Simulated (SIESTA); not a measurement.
**VO2 in SIESTA: the effect of functional**

Crystal: VO2.

```
V O
1.0
     2.51207   -1.53360    0.00000
     2.51207    1.53360    0.00000
    -1.55291    0.00000    4.80323
V O
1 2
Direct
  0.00000 0.00000 0.00000
  0.26167 0.26167 0.79892
  0.73833 0.73833 0.20108
```

The cell comes from a database or a generator and needn't be the stable form of this composition.

Alike in all runs:

- Program: SIESTA 5.4.2
- Task: band structure
- Basis: DZP (energy shift 0.003 Ry; two zetas on semicore shells)
- Grid cutoff: 800 Ry
- Energy shift: 0.003 Ry
- k mesh: 10 × 10 × 6
- Occupations: fermi-dirac, width 0.05 eV
- Spin: collinear spin, ferromagnetic start
- Starting moments: [2.0, 0.0, 0.0] μB

Problem. One run gave: pressure -8.3 GPa; largest force 0.41 eV/Å. Which functional did it use?
A. AM05
B. BLYP
C. vdW-DF-cx

Solution. C.

```csv
functional,potentials or basis,pressure (GPa),largest force (eV/Å)
AM05,PseudoDojo 0.4 standard (PBEsol files),-9.5,0.58
BLYP,PseudoDojo 0.4 standard (PBE files),1.3,0.28
vdW-DF-cx,PseudoDojo 0.4 standard (PBE files),-8.3,0.41
```

Caveats: the potentials were made for another functional, which shifts forces and pressure; the basis of atomic orbitals isn't converged, which shifts pressures, moduli and gaps.

Wall time of the runs with 3 atoms in the input: BLYP band structure, 3.5 min; AM05 band structure, 3.6 min; vdW-DF-cx band structure, 4.8 min. They ran on one thread of AMD EPYC 7R43 (Zen 3). Launch command of the longest: `siesta < VO2.fdf > VO2.out 2>&1`. This isn't a like-for-like benchmark. The hosts were shared, so the times are rough.
